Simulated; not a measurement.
Donors, acceptors and traps in Ga₂Se₃ (Imm2)

Plane-wave DFT, PBEsol, scalar-relativistic PAW potentials, cutoff 420 eV, no spin-orbit coupling; collinear spin where a cell may carry moments. Host Ga₂Se₃ (Imm2)*, Kohn–Sham gap 0.51 eV. Supercells of the given numbers of host atoms, atoms relaxed at the host's cell, one site and start each; cells this small leave errors of tenths of an eV. Charged cells carry image-charge and alignment terms; levels count from the valence band top. A star marks a structure that wasn't matched here to a measured phase, so it may never have been made and needn't be stable; unstarred phases aren't always the most stable ones.

```csv
defect,host atoms,levels between neighbouring charges (eV)
Mn on a Ga site (d),40,"(+1/0) under the valence top, (0/-1) at the valence top"
Br on a Se site (d),45,"(+1/0) over the conduction bottom, (0/-1) over the conduction bottom"
V on a Ga site (d),45,"(+1/0) under the valence top, (0/-1) over the conduction bottom"
```

Task: Which charge does each defect take with the Fermi level 0.1 eV inside either band edge, and what does it do to the carriers?

Result: A charge q is lowest where E(q) + qE_F is least, so a level marks the Fermi energy at which two charges cost the same; where a level to a lower charge lies under the one before it, the charge between is skipped.
- Mn on a Ga site (d): -1 near the valence top, -1 near the conduction bottom; acceptor with its level within 0.2 eV of the valence band or below it.
- Br on a Se site (d): +1 near the valence top, +1 near the conduction bottom; donor with its level within 0.2 eV of the conduction band or above it (partly filled band).
- V on a Ga site (d): 0 near the valence top, 0 near the conduction bottom; neutral across this gap.

Where marked, a charge state leaves a partly filled band, of the host or of a defect level that is degenerate or spread by the small cell, so the level is doubtful. Only the charges computed compete, so others of either sign may be missing and a defect may be amphoteric. A level outside the gap means that the carrier costs less in a host band than on the defect. Shallow levels can't be resolved in cells this small, and a functional that widens the gap moves the band edges away from deep levels, so a level near an edge here may be deep in the real crystal.

Cost: about 320 core-minutes for the runs cited, on Intel Xeon 6975P-C (Granite Rapids) (shared hosts).